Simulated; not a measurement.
Structure: CuSe2Cl (P2_1/c) from a database of computed structures, at its r2SCAN+rVV10 minimum. The symmetry is P2_1/c (No. 14, monoclinic); a = 7.678 Å, b = 4.797 Å, c = 11.318 Å, β = 116.7° in the conventional setting, 23.27 Å³ an atom. Cu has 2 Cl at 2.29 Å and 2 Se at 2.35 Å; Se has 2 Se at 2.30–2.53 Å and 1 Cu at 2.35 Å; Cl has 2 Cu at 2.29 Å.

```cif
data_structure
_symmetry_space_group_name_H-M 'P 1'
_symmetry_Int_Tables_number 1
_cell_length_a 7.6775
_cell_length_b 4.7965
_cell_length_c 11.3183
_cell_angle_alpha 90.000
_cell_angle_beta 116.732
_cell_angle_gamma 90.000
_cell_volume 372.26
loop_
_atom_site_label
_atom_site_type_symbol
_atom_site_fract_x
_atom_site_fract_y
_atom_site_fract_z
_atom_site_occupancy
Cu1 Cu 0.82271 0.66528 0.75223 1
Cu2 Cu 0.17729 0.16528 0.74777 1
Cu3 Cu 0.17729 0.33472 0.24777 1
Cu4 Cu 0.82271 0.83472 0.25223 1
Se1 Se 0.70515 0.50004 0.35054 1
Se2 Se 0.29485 0.00004 0.14946 1
Se3 Se 0.29485 0.49996 0.64946 1
Se4 Se 0.70515 0.99996 0.85054 1
Se5 Se 0.42317 0.67239 0.34609 1
Se6 Se 0.57683 0.17239 0.15391 1
Se7 Se 0.57683 0.32761 0.65391 1
Se8 Se 0.42317 0.82761 0.84609 1
Cl1 Cl 0.09432 0.41675 0.88714 1
Cl2 Cl 0.90568 0.91675 0.61286 1
Cl3 Cl 0.90568 0.58325 0.11286 1
Cl4 Cl 0.09432 0.08325 0.38714 1
```

The questions ask for values computed with an electronic-structure code on this geometry. (Simulation; no magnetic order is allowed.)

Q: Is there a gap with r2SCAN, and of what kind?

A: r2SCAN gives an indirect gap of 0.71 eV, from k = (0.427, 0, 0.391) to Γ; the least direct gap is 0.84 eV at Γ.

Q: What does PBE+SOC give for the gap (4×6×4 mesh)?

A: With PBE+SOC the valence top lies at k = (0.427, 0, 0.391) and the conduction bottom at Γ, 0.61 eV higher; the smallest vertical gap, at Γ–A (0.80 of the way from Γ), is 0.75 eV. The gap differs by -0.10 eV from r2SCAN's.

Q: What does HSE06 give for the gap (2×4×2 mesh)?

A: With HSE06 the valence top lies at k = (0.427, 0, 0.391) and the conduction bottom at Γ, 1.54 eV higher; the smallest vertical gap, at Γ, is 1.65 eV. The gap differs by +0.83 eV from r2SCAN's.

Only the levels marked +SOC include spin-orbit coupling.

Where an edge lies off the special points, it is a point of the mesh or the k point where a search put PBE's edge or least direct gap, reused for the other functionals, whose own edges may lie a little apart.

Coordinates of k points refer to the reciprocal vectors of the primitive cell of the runs.

The meshes of the hybrids are coarse, so their gaps aren't converged to the digits shown.

PBE's own run along the path (0.63 eV) came before the search for the edges and missed one, so it isn't listed.

Timing: 6 timed runs behind this (inputs of 16 atoms) took 7.4 s to 1.9 min of wall time each (median 24 s), on one NVIDIA H100 GPU, with 2 threads of AMD EPYC 7R13 (Zen 3). Of these: r2SCAN single point, 7.4 s; PBE band structure, 7.9 s; r2SCAN+rVV10 relaxation, 31 s; HSE06 single point, 1.9 min. The times give a sense of scale, and aren't a controlled comparison. The hosts were shared, and the program was a development build.
